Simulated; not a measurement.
Relaxed (101) slab cut from BaTiO₃ (space group P4mm (No. 99)); the slab's formula is BaTiO3, its outer planes BaTiO (top) and O (bottom):

```yaml
crystal:
  lattice:
    - [3.95574, 0.00000, 0.00000]
    - [0.00000, 5.65653, 0.00000]
    - [0.00000, 0.00000, 24.89656]
  atoms:
    - { symbol: O, position: [0.50000, 0.73526, 0.29398] }
    - { symbol: O, position: [0.50000, 0.21785, 0.29427] }
    - { symbol: Ti, position: [0.50000, 0.97634, 0.33812] }
    - { symbol: Ba, position: [0.00000, 0.47705, 0.31720] }
    - { symbol: O, position: [0.00000, 0.97457, 0.35437] }
    - { symbol: O, position: [0.50000, 0.22551, 0.41445] }
    - { symbol: O, position: [0.50000, 0.71702, 0.41421] }
    - { symbol: Ti, position: [0.50000, 0.47183, 0.45694] }
    - { symbol: Ba, position: [0.00000, 0.97166, 0.45472] }
    - { symbol: O, position: [0.00000, 0.47145, 0.47595] }
    - { symbol: O, position: [0.50000, 0.72720, 0.53764] }
    - { symbol: O, position: [0.50000, 0.21364, 0.53779] }
    - { symbol: Ti, position: [0.50000, 0.97022, 0.58135] }
    - { symbol: Ba, position: [0.00000, 0.47042, 0.57614] }
    - { symbol: O, position: [0.00000, 0.97007, 0.59948] }
    - { symbol: O, position: [0.50000, 0.21980, 0.66094] }
    - { symbol: O, position: [0.50000, 0.71969, 0.66087] }
    - { symbol: Ti, position: [0.50000, 0.46987, 0.70268] }
    - { symbol: Ba, position: [0.00000, 0.96983, 0.69938] }
    - { symbol: O, position: [0.00000, 0.46990, 0.72378] }
```

Level of theory: DFT PBEsol, scalar-relativistic, plane waves, PAW. Settings: cutoff 420 eV, Γ-centred mesh 7×5×1 on the computed 20-atom cell, Gaussian smearing of 0.05 eV; no spin polarisation. The cell repeats along c with a dipole correction in the vacuum.

The potential is the smooth part; its values at the atoms depend on the PAW datasets.

Problem. How does the plane-averaged electrostatic potential energy of an electron run along c, counted from the Fermi level?

Solution. z (Å), V (eV) and a bar:
```
     2.49       6.82 ##############################
     2.77       6.82 ##############################
     3.04       6.82 ##############################
     3.32       6.82 ##############################
     3.60       6.82 ##############################
     3.87       6.82 ##############################
     4.15       6.82 ##############################
     4.43       6.81 ##############################
     4.70       6.81 ##############################
     4.98       6.81 ##############################
     5.26       6.80 ##############################
     5.53       6.77 ##############################
     5.81       6.70 ##############################
     6.09       6.53 ##############################
     6.36       6.05 #############################
     6.64       4.71 ###########################
     6.92       0.48 ####################
     7.19      -4.14 #############
     7.47      -6.79 #########
     7.75      -7.37 ########
     8.02      -6.79 #########
     8.30      -7.36 ########
     8.58      -6.95 #########
     8.85      -4.54 ############
     9.13      -0.79 ##################
     9.41       2.54 #######################
     9.68       3.07 ########################
     9.96       0.15 ####################
    10.24      -3.06 ###############
    10.51      -5.46 ###########
    10.79      -6.89 #########
    11.07      -7.78 #######
    11.34      -9.72 ####
    11.62     -10.24 ####
    11.90      -8.10 #######
    12.17      -3.61 ##############
    12.45       0.57 ####################
    12.72       1.59 ######################
    13.00      -1.11 ##################
    13.28      -4.40 #############
    13.55      -6.89 #########
    13.83      -8.30 #######
    14.11      -9.02 ######
    14.38     -10.83 ###
    14.66     -11.49 ##
    14.94      -9.60 #####
    15.21      -5.27 ###########
    15.49      -0.99 ##################
    15.77       0.37 ####################
    16.04      -2.19 ################
    16.32      -5.54 ###########
    16.60      -8.25 #######
    16.87      -9.81 ####
    17.15     -10.38 ###
    17.43     -11.87 #
    17.70     -12.63
    17.98     -11.03 ##
    18.26      -6.98 #########
    18.53      -2.62 ###############
    18.81      -0.07 ###################
    19.09       0.91 #####################
    19.36       1.42 ######################
    19.64       1.70 ######################
    19.92       1.87 ######################
    20.19       1.97 #######################
    20.47       2.04 #######################
    20.75       2.08 #######################
    21.02       2.11 #######################
    21.30       2.13 #######################
    21.58       2.14 #######################
    21.85       2.15 #######################
    22.13       2.15 #######################
    22.41       2.16 #######################
    22.68       2.16 #######################
    22.96       2.16 #######################
```

The vacuum level lies 2.16 eV (top face) and 6.82 eV (bottom face) above the Fermi level.

Spin-orbit coupling is left out, which matters for the bands of heavy elements. Spin polarisation was left out, and a magnetic state may lie lower. Charge leaks into the vacuum, so work functions can be off.

Cost: 1 run of about 39 core-minutes, on Intel Xeon Platinum 8259CL (Skylake/Cascade Lake) (shared hosts).